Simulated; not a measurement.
Space group I4_1/amd:1 (No. 141). a = 4.814 Å, b = 4.814 Å, c = 14.871 Å, α = 90.00°, β = 90.00°, γ = 90.00°
```csv
atom,site,symmetry,x,y,z
Ba,4a,-4m2,0.0000,0.0000,0.0000
Ge,8e,2mm.,0.0000,0.0000,0.4165
```

Equation of state of this BaGe₂ structure (not necessarily the ground state), with shape and atoms relaxed at each volume where symmetry leaves them free. It has no gap at any of these volumes. The calculation used an electronic-structure code, DFT PBE, scalar-relativistic, plane waves, PAW.

Plane waves to 420 eV, a k mesh through Γ of 10×10×10 on the computed 6-atom cell and Gaussian smearing (0.10 eV); no spin polarisation.

```tsv
V (Å³/atom)	E − E(largest V) (meV/atom)	P (GPa)
25.274	33.54	6.57
26.135	3.92	4.52
26.997	-15.53	2.77
27.859	-26.28	1.27
28.720	-29.60	0.00
29.582	-26.61	-1.08
30.443	-18.23	-2.01
31.592	0.00	-3.03
```

Question: Fit a third-order Birch–Murnaghan equation to E(V).

Answer: V0 = 28.72 Å³/atom, B0 = 39 GPa, B0' = 4.3.

Spin-orbit coupling is left out, which matters for the bands of heavy elements.

Cost: 8 runs of about 12 core-minutes in all, on Intel Xeon 6975P-C (Granite Rapids) (shared hosts).